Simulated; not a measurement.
BP, DFT, r2SCAN, all-electron LAPW, scalar-relativistic, run on 1 thread of Intel(R) Xeon(R) Platinum 8259CL CPU @ 2.50GHz (Skylake/Cascade Lake) on a shared host.

The cell is COD entry 9008835, as deposited and not checked against the literature; nothing was relaxed. The listed cell was then made from it by scaling, straining or moving an atom.

Command: `dft run input.yaml --threads 1 --pin off --max-ram 2048MiB --backend cpu --events-out ev --progress --plain --runs-dir out`

```yaml
crystal:
  lattice:
    - [0.0, 2.2383340787, 2.2383340787]
    - [2.2383340787, 0.0, 2.2383340787]
    - [2.2383340787, 2.2383340787, 0.0]
  atoms:
    - { symbol: B, position: [0.0, 0.0, 0.0] }
    - { symbol: P, position: [0.75, 0.75, 0.75] }
kpoints:
  mp_grid: { grid: [15, 15, 15] }
scf:
  occupations: { method: fermi_dirac, width: 0.05 }
hamiltonian:
  xc: r2scan
  pseudopotentials: { kind: all_electron, lapw: { basis_error: 0.001 } }
output:
  forces: true
  stress: true
  eigenvalues: true
```

Q: How large is the problem that the program sets up?

A: 120 irreducible k-points, 259 plane waves at Γ, 13 bands.

Q: Estimate the wall time and the peak memory.

A: 16 s of wall time for 6 SCF iterations, with a peak of 0.36 GiB. Times on shared machines scatter by tens of per cent.

Q: And the same cell and mesh by PAW (frozen-core files), asked for forces, stress, eigenvalues, efg, on the same hardware?

A: 6.2 s, peak memory 0.45 GiB.
